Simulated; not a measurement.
A crystal of composition BrF3 at more than one level of theory

Plane-wave PAW calculations, scalar-relativistic unless spin-orbit coupling is named; Γ-centred meshes, relaxations with the symmetry kept. Pressure is positive in compression. No spin polarisation at the first level.

Cutoff 420 eV; k points 6×6×4 on the computed 8-atom cell (Γ-centred); Gaussian smearing, width 0.02 eV; no spin polarisation.

Structure relaxed with PBE+D3(BJ):

Space group Cmc2_1 (No. 36). a = 5.791 Å, b = 8.009 Å, c = 6.042 Å, α = 90.00°, β = 90.00°, γ = 90.00°
```json
{"atom": "Br", "site": "4a", "symmetry": "m..", "x": "0.5000", "y": "0.1652", "z": "0.9326"}
{"atom": "F", "site": "4a", "symmetry": "m..", "x": "0.5000", "y": "0.3638", "z": "0.0751"}
{"atom": "F", "site": "4a", "symmetry": "m..", "x": "0.5000", "y": "0.9408", "z": "0.7596"}
{"atom": "F", "site": "4a", "symmetry": "m..", "x": "0.5000", "y": "0.2719", "z": "0.6707"}
```

Problem. What changes with PBE (relaxed anew)?

Solution.
```json
{"level": "PBE+D3(BJ)", "cell": "relaxed", "cutoff (eV)": "420", "k mesh": "6×6×4", "primitive cell": "a = 4.94 Å, b = 4.94 Å, c = 6.04 Å, α = 90.00°, β = 90.00°, γ = 108.26°", "V (Å³/atom)": "17.5", "P (GPa; residual where relaxed)": "0.01", "gap on mesh (eV)": "2.15"}
{"level": "PBE", "cell": "relaxed", "cutoff (eV)": "420", "k mesh": "6×6×4", "primitive cell": "a = 5.37 Å, b = 5.37 Å, c = 6.03 Å, α = 90.00°, β = 90.00°, γ = 108.15°", "V (Å³/atom)": "20.7", "P (GPa; residual where relaxed)": "0.01", "gap on mesh (eV)": "2.24"}
```

The volumes differ by 18 %: in a crystal of weakly bound units the cell follows the treatment of dispersion, and a level without it swells.

Cost: 2 runs of about 17 core-minutes in all, on Arm Neoverse V2 (shared hosts).